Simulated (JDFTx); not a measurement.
# ZrS2 (P-3m1) in JDFTx: further runs, part 2 of 3

JDFTx 1.7.0 (patched build). Earlier steps stand in the parts before.

## 3. Band structure, LDA

Contents of bands.in:

```
lattice Hexagonal 6.9757020403 11.4159810467
coords-type Lattice
ion Zr     0.0000000000     0.0000000000     0.0000000000 1
ion S      0.3333333333     0.6666666667     0.2379099700 1
ion S      0.6666666667     0.3333333333     0.7620900300 1

ion-species pseudo/Zr.upf
ion-species pseudo/S.upf
elec-cutoff 35 280
elec-ex-corr lda-PW
elec-smearing Fermi 0.0018374661
elec-n-bands 18
electronic-minimize nIterations 30 energyDiffThreshold 1e-06
davidson-band-ratio 1.3
forces-output-coords Cartesian
include path.kpoints
symmetries none
fix-electron-density run.$VAR

dump-name bands.$VAR
dump End Ecomponents EigStats BandEigs Kpoints Forces
```

Contents of path.kpoints:

```
kpoint +0.0000000000 +0.0000000000 +0.0000000000 0.020000000000
kpoint +0.0833333333 +0.0000000000 +0.0000000000 0.020000000000
kpoint +0.1666666667 +0.0000000000 +0.0000000000 0.020000000000
kpoint +0.2500000000 +0.0000000000 +0.0000000000 0.020000000000
kpoint +0.3333333333 +0.0000000000 +0.0000000000 0.020000000000
kpoint +0.4166666667 +0.0000000000 +0.0000000000 0.020000000000
kpoint +0.5000000000 +0.0000000000 +0.0000000000 0.020000000000
kpoint +0.4444444444 +0.1111111111 +0.0000000000 0.020000000000
kpoint +0.3888888889 +0.2222222222 +0.0000000000 0.020000000000
kpoint +0.3333333333 +0.3333333333 +0.0000000000 0.020000000000
kpoint +0.2916666667 +0.2916666667 +0.0000000000 0.020000000000
kpoint +0.2500000000 +0.2500000000 +0.0000000000 0.020000000000
kpoint +0.2083333333 +0.2083333333 +0.0000000000 0.020000000000
kpoint +0.1666666667 +0.1666666667 +0.0000000000 0.020000000000
kpoint +0.1250000000 +0.1250000000 +0.0000000000 0.020000000000
kpoint +0.0833333333 +0.0833333333 +0.0000000000 0.020000000000
kpoint +0.0416666667 +0.0416666667 +0.0000000000 0.020000000000
kpoint +0.0000000000 +0.0000000000 +0.0000000000 0.020000000000
kpoint +0.0000000000 +0.0000000000 +0.1666666667 0.020000000000
kpoint +0.0000000000 +0.0000000000 +0.3333333333 0.020000000000
kpoint +0.0000000000 +0.0000000000 +0.5000000000 0.020000000000
kpoint +0.0714285714 +0.0000000000 +0.5000000000 0.020000000000
kpoint +0.1428571429 +0.0000000000 +0.5000000000 0.020000000000
kpoint +0.2142857143 +0.0000000000 +0.5000000000 0.020000000000
kpoint +0.2857142857 +0.0000000000 +0.5000000000 0.020000000000
kpoint +0.3571428571 +0.0000000000 +0.5000000000 0.020000000000
kpoint +0.4285714286 +0.0000000000 +0.5000000000 0.020000000000
kpoint +0.5000000000 +0.0000000000 +0.5000000000 0.020000000000
kpoint +0.4583333333 +0.0833333333 +0.5000000000 0.020000000000
kpoint +0.4166666667 +0.1666666667 +0.5000000000 0.020000000000
kpoint +0.3750000000 +0.2500000000 +0.5000000000 0.020000000000
kpoint +0.3333333333 +0.3333333333 +0.5000000000 0.020000000000
kpoint +0.2962962963 +0.2962962963 +0.5000000000 0.020000000000
kpoint +0.2592592593 +0.2592592593 +0.5000000000 0.020000000000
kpoint +0.2222222222 +0.2222222222 +0.5000000000 0.020000000000
kpoint +0.1851851852 +0.1851851852 +0.5000000000 0.020000000000
kpoint +0.1481481481 +0.1481481481 +0.5000000000 0.020000000000
kpoint +0.1111111111 +0.1111111111 +0.5000000000 0.020000000000
kpoint +0.0740740741 +0.0740740741 +0.5000000000 0.020000000000
kpoint +0.0370370370 +0.0370370370 +0.5000000000 0.020000000000
kpoint +0.0000000000 +0.0000000000 +0.5000000000 0.020000000000
kpoint +0.5000000000 +0.0000000000 +0.5000000000 0.020000000000
kpoint +0.5000000000 +0.0000000000 +0.3333333333 0.020000000000
kpoint +0.5000000000 +0.0000000000 +0.1666666667 0.020000000000
kpoint +0.5000000000 +0.0000000000 +0.0000000000 0.020000000000
kpoint +0.3333333333 +0.3333333333 +0.0000000000 0.020000000000
kpoint +0.3333333333 +0.3333333333 +0.1250000000 0.020000000000
kpoint +0.3333333333 +0.3333333333 +0.2500000000 0.020000000000
kpoint +0.3333333333 +0.3333333333 +0.3750000000 0.020000000000
kpoint +0.3333333333 +0.3333333333 +0.5000000000 0.020000000000
```

Potentials or basis: PseudoDojo-SR-LDA-0.4.1-standard with smoothed tails.

The run is started by

```bash
$ jdftx -c 1 -i bands.in -o bands.out
```

The program printed:

```text
*************** JDFTx 1.7.0 (patched build) ***************

Input parsed successfully to the following command list (including defaults):
[... the input with its defaults ...]

---------- Initializing the Grid ----------
R =
[       6.9757     -3.48785            0  ]
[            0      6.04114            0  ]
[            0            0       11.416  ]
unit cell volume = 481.083
G =
[   0.900724   0.520033         -0  ]
[          0    1.04007          0  ]
[          0         -0   0.550385  ]
Minimum fftbox size, Smin = [  56  56  88  ]
Chosen fftbox size, S = [  56  56  90  ]

---------- Initializing tighter grid for wavefunction operations ----------
R =
[       6.9757     -3.48785            0  ]
[            0      6.04114            0  ]
[            0            0       11.416  ]
unit cell volume = 481.083
G =
[   0.900724   0.520033         -0  ]
[          0    1.04007          0  ]
[          0         -0   0.550385  ]
Minimum fftbox size, Smin = [  40  40  64  ]
Chosen fftbox size, S = [  40  40  64  ]

---------- Exchange Correlation functional ----------
Initalized Slater LDA exchange.
Initalized Perdew-Wang LDA correlation.

---------- Setting up pseudopotentials ----------
Width of ionic core gaussian charges (only for fluid interactions / plotting) set to 0

Reading pseudopotential file 'pseudo/Zr.upf':
  'Zr' pseudopotential, 'SLA  PW   NOGX NOGC' functional
  Generated using ONCVPSP code by D. R. Hamann
  12 valence electrons, 4 orbitals, 6 projectors, 1001 radial grid points, with lMax = 2
    4S    l: 0   occupation:  2.0   eigenvalue: -2.003503
    4P    l: 1   occupation:  6.0   eigenvalue: -1.194547
    4D    l: 2   occupation:  2.0   eigenvalue: -0.137253
    5S    l: 0   occupation:  2.0   eigenvalue: -0.168643
  Core radius for overlap checks: 1.48 bohrs.

Reading pseudopotential file 'pseudo/S.upf':
  'S' pseudopotential, 'SLA  PW   NOGX NOGC' functional
  Generated using ONCVPSP code by D. R. Hamann
  6 valence electrons, 2 orbitals, 6 projectors, 1001 radial grid points, with lMax = 2
    3S    l: 0   occupation:  2.0   eigenvalue: -0.635064
    3P    l: 1   occupation:  4.0   eigenvalue: -0.261175
  Core radius for overlap checks: 1.67 bohrs.

Initialized 2 species with 3 total atoms.

Folded 50 k-points by 1x1x1 to 50 k-points.

---------- Setting up k-points, bands, fillings ----------
No reducable k-points.
Computing the number of bands and number of electrons
Calculating initial fillings.
nElectrons:  24.000000   nBands: 18   nStates: 50

----- Setting up reduced wavefunction bases (one per k-point) -----
average nbasis = 4756.780 , ideal nbasis = 4757.905

---------- Setting up ewald sum ----------
Optimum gaussian width for ewald sums = 2.602934 bohr.
Real space sum over 1521 unit cells with max indices [  6  6  4  ]
Reciprocal space sum over 2873 terms with max indices [  6  6  8  ]

---------- Allocating electronic variables ----------
Reading n from file 'run.n' ... done
Initializing wave functions:  linear combination of atomic orbitals

----------- Band structure minimization -------------
Minimization will be done independently for each quantum number.

---- Minimization of quantum number:     0  [ +0.0000000 +0.0000000 +0.0000000 ]  0.040000000 ----
BandDavidson: Iter:   0  Eband: -0.036264628688316
BandDavidson: Iter:   1  Eband: -0.042543161432695  dEband: -6.278533e-03
BandDavidson: Iter:   2  Eband: -0.043438441828640  dEband: -8.952804e-04
BandDavidson: Iter:   3  Eband: -0.043618595369054  dEband: -1.801535e-04
[... 860 lines of inner loops ...]
BandDavidson: Iter:  16  Eband: -0.041344060128723  dEband: -1.003820e-06
BandDavidson: Iter:  17  Eband: -0.041344661463959  dEband: -6.013352e-07
BandDavidson: Converged (dEband<1.000000e-06)
	FillingsUpdate:  mu: +0.247640401  nElectrons: 24.000000

Dumping 'bands.eigStats' ...
	eMin: -1.565113 at state 19 ( [ +0.000000 +0.000000 +0.333333 ] spin 0 )
	HOMO: +0.230228 at state 15 ( [ +0.083333 +0.083333 +0.000000 ] spin 0 )
	mu  : +0.247640
	LUMO: +0.263813 at state 41 ( [ +0.500000 +0.000000 +0.500000 ] spin 0 )
	eMax: +0.534524 at state 36 ( [ +0.148148 +0.148148 +0.500000 ] spin 0 )
	HOMO-LUMO gap: +0.033585
	Optical gap  : +0.056167 at state 17 ( [ +0.000000 +0.000000 +0.000000 ] spin 0 )
Done!
[note: mu, HOMO and LUMO in a band run belong to the points of the path alone and aren't those of the crystal]
```

Run time: 1.9 min. Hardware: 1 thread of AMD EPYC, shared host; peak memory 0.14 GiB.

Results:

```
Band gap along the path : 0.91 eV, indirect (least direct gap 1.53 eV)
```

Levels at the corners of the path, in eV from the valence-band top:
```
point  band 9  band 10  band 11  band 12  band 13  band 14  band 15  band 16
    Γ   -2.78    -0.07    -0.07    -0.04     1.49     1.49     2.31     4.97
    M   -2.45    -2.39    -1.68    -1.17     1.09     3.15     3.40     5.66
    K   -3.31    -1.99    -1.99    -1.43     2.08     3.10     3.10     4.92
    Γ   -2.78    -0.07    -0.07    -0.04     1.49     1.49     2.31     4.97
    A   -2.75    -1.65    -0.17    -0.17     1.46     1.46     2.63     5.27
    L   -2.57    -2.23    -0.97    -0.79     0.91     3.14     3.40     5.26
    H   -3.08    -1.88    -1.75    -1.75     2.18     2.83     2.83     5.47
    A   -2.75    -1.65    -0.17    -0.17     1.46     1.46     2.63     5.27
    L   -2.57    -2.23    -0.97    -0.79     0.91     3.14     3.40     5.26
    M   -2.45    -2.39    -1.68    -1.17     1.09     3.15     3.40     5.66
    K   -3.31    -1.99    -1.99    -1.43     2.08     3.10     3.10     4.92
    H   -3.08    -1.88    -1.75    -1.75     2.18     2.83     2.83     5.47
```

## 4. Band structure, PBEsol

bands.in, as its differences from that of step 3:

```diff
@@ -1,2 +1,6 @@
-lattice Hexagonal 6.9757020403 11.4159810467
+lattice \
+    3.6913825498    -1.8456912749     0.0000000000 \
+    0.0000000000     3.1968310632     0.0000000000 \
+    0.0000000000     0.0000000000     6.0410770100
+latt-scale 1.889726124626 1.889726124626 1.889726124626
 coords-type Lattice
@@ -8,4 +12,4 @@
 ion-species pseudo/S.upf
-elec-cutoff 35 280
-elec-ex-corr lda-PW
+elec-cutoff 33 264
+elec-ex-corr gga-PBEsol
 elec-smearing Fermi 0.0018374661
```

path.kpoints is that of step 3.

Potentials or basis: PseudoDojo-SR-PBEsol-0.4.1-standard with smoothed tails.

The run is started by

```bash
$ jdftx -c 1 -i bands.in -o bands.out
```

Run time: 1.9 min. Hardware: 1 thread of AMD EPYC, shared host; peak memory 0.13 GiB.

Results (log left out):

```yaml
Band_gap_along_the_path: 0.96 eV, indirect (least direct gap 1.58 eV)
```

Levels at the corners of the path, in eV from the valence-band top:
```tsv
point	band 8	band 9	band 10	band 11	band 12	band 13	band 14	band 15	band 16
Γ	-2.78	-2.78	-0.07	-0.07	-0.04	1.54	1.54	2.38	5.00
M	-2.59	-2.45	-2.38	-1.67	-1.17	1.14	3.21	3.47	5.69
K	-3.30	-3.30	-1.99	-1.99	-1.43	2.14	3.15	3.15	4.97
Γ	-2.78	-2.78	-0.07	-0.07	-0.04	1.54	1.54	2.38	5.00
A	-2.75	-2.75	-1.60	-0.17	-0.17	1.51	1.51	2.69	5.29
L	-3.10	-2.56	-2.22	-0.97	-0.79	0.96	3.20	3.47	5.29
H	-3.43	-3.07	-1.87	-1.75	-1.75	2.24	2.89	2.89	5.50
A	-2.75	-2.75	-1.60	-0.17	-0.17	1.51	1.51	2.69	5.29
L	-3.10	-2.56	-2.22	-0.97	-0.79	0.96	3.20	3.47	5.29
M	-2.59	-2.45	-2.38	-1.67	-1.17	1.14	3.21	3.47	5.69
K	-3.30	-3.30	-1.99	-1.99	-1.43	2.14	3.15	3.15	4.97
H	-3.43	-3.07	-1.87	-1.75	-1.75	2.24	2.89	2.89	5.50
```

## 5. Band structure, r2SCAN

bands.in, as its differences from that of step 4:

```diff
@@ -12,4 +12,4 @@
 ion-species pseudo/S.upf
-elec-cutoff 33 264
-elec-ex-corr gga-PBEsol
+elec-cutoff 40 320
+elec-ex-corr mgga-x-r2scan mgga-c-r2scan
 elec-smearing Fermi 0.0018374661
```

path.kpoints is that of step 4.

Potentials or basis: SG15-PBE-1.2 with smoothed tails.

The run is started by

```bash
$ jdftx -c 1 -i bands.in -o bands.out
```

Run time: 8.2 min. Hardware: 1 thread of AMD EPYC, shared host; peak memory 0.17 GiB.

Results (log left out):

| Item | Value |
| --- | --- |
| Band gap along the path | 1.33 eV, indirect (least direct gap 1.95 eV) |

Levels at the corners of the path, in eV from the valence-band top:
| point | band 10 | band 11 | band 12 | band 13 | band 14 | band 15 |
| --- | --- | --- | --- | --- | --- | --- |
| Γ | -0.10 | -0.10 | -0.04 | 1.91 | 1.91 | 2.78 |
| M | -2.39 | -1.70 | -1.23 | 1.49 | 3.61 | 3.87 |
| K | -2.03 | -2.03 | -1.48 | 2.52 | 3.55 | 3.55 |
| Γ | -0.10 | -0.10 | -0.04 | 1.91 | 1.91 | 2.78 |
| A | -1.61 | -0.20 | -0.20 | 1.88 | 1.88 | 3.12 |
| L | -2.26 | -1.03 | -0.82 | 1.33 | 3.60 | 3.87 |
| H | -1.91 | -1.81 | -1.81 | 2.62 | 3.31 | 3.31 |
| A | -1.61 | -0.20 | -0.20 | 1.88 | 1.88 | 3.12 |
| L | -2.26 | -1.03 | -0.82 | 1.33 | 3.60 | 3.87 |
| M | -2.39 | -1.70 | -1.23 | 1.49 | 3.61 | 3.87 |
| K | -2.03 | -2.03 | -1.48 | 2.52 | 3.55 | 3.55 |
| H | -1.91 | -1.81 | -1.81 | 2.62 | 3.31 | 3.31 |

Caveat: the k mesh is coarse (spacing up to 0.66 Å⁻¹), so the values aren't converged.

(Continued in part 3 of 3.)
